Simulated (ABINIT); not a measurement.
Runs of ABINIT 10.8.3 (patched build) on ZrC. Symmetry: Fm-3m, No. 225, cubic system. Conventional cell: a = 4.730 Å, b = 4.730 Å, c = 4.730 Å, α = 90.00°, β = 90.00°, γ = 90.00°. Around Zr (site symmetry m-3m) lie 6 C at 2.37 Å. Around C (site symmetry m-3m) lie 6 Zr at 2.37 Å. 

```tsv
task	level	potentials or basis	cell	k mesh	cutoff (eV)	cutoff smearing ecutsm (Ha)	stop of the response cycle (tolvrs)	acoustic sum rule (asr)	fine-grid cutoff	gap on the mesh (eV)	pressure (GPa)
phonons	LDA	PseudoDojo NC SR LDA v0.4.1 standard	cell relaxed at zero pressure by an earlier run	6 × 6 × 6, with 4 shifts	1116	0.5	1e-09	2	-	-	0.1
positron lifetime	PBEsol	JTH PAW PBE v2.0	as given	7 × 7 × 7	435	-	-	-	870.764 eV	none	-8.9
positron lifetime	LDA	JTH PAW LDA v2.0	as given	7 × 7 × 7	435	-	-	-	870.764 eV	none	(a)
single point	LDA	PseudoDojo NC SR LDA v0.4.1 standard	as given	8 × 8 × 8	844	-	-	-	-	none	-
single point	LDA	PseudoDojo NC SR LDA v0.4.1 standard	cell relaxed	8 × 8 × 8	1116	-	-	-	-	none	-0.1
```

Alike in all rows: no spin polarisation; smearing fermi-dirac 0.05 eV.

Problem. Fill in the values left out.

Solution. (a) -12.9.

Caveats: the PAW basis is incomplete for the positron (some runs); the PAW data sets were made with another functional, which shifts forces and pressure a little (some runs).

A k mesh can miss the band edges, and the runs leave out spin-orbit coupling on Zr.

A gap of «none» marks a metal or a gap under the smearing width.

Runs at the PBE level aren't shown here.

Time and hardware: 5 timed runs behind this took 6.3 s to 4.4 min of wall time each (median 19 s), on one thread of Arm Neoverse V1 or Intel Xeon Platinum 8259CL (Skylake/Cascade Lake). For example: LDA single point (2 runs, 2 atoms), 19 to 24 s each; LDA phonon run, 4.4 min. Each time covers all that its run computed. The hosts were shared with other jobs.
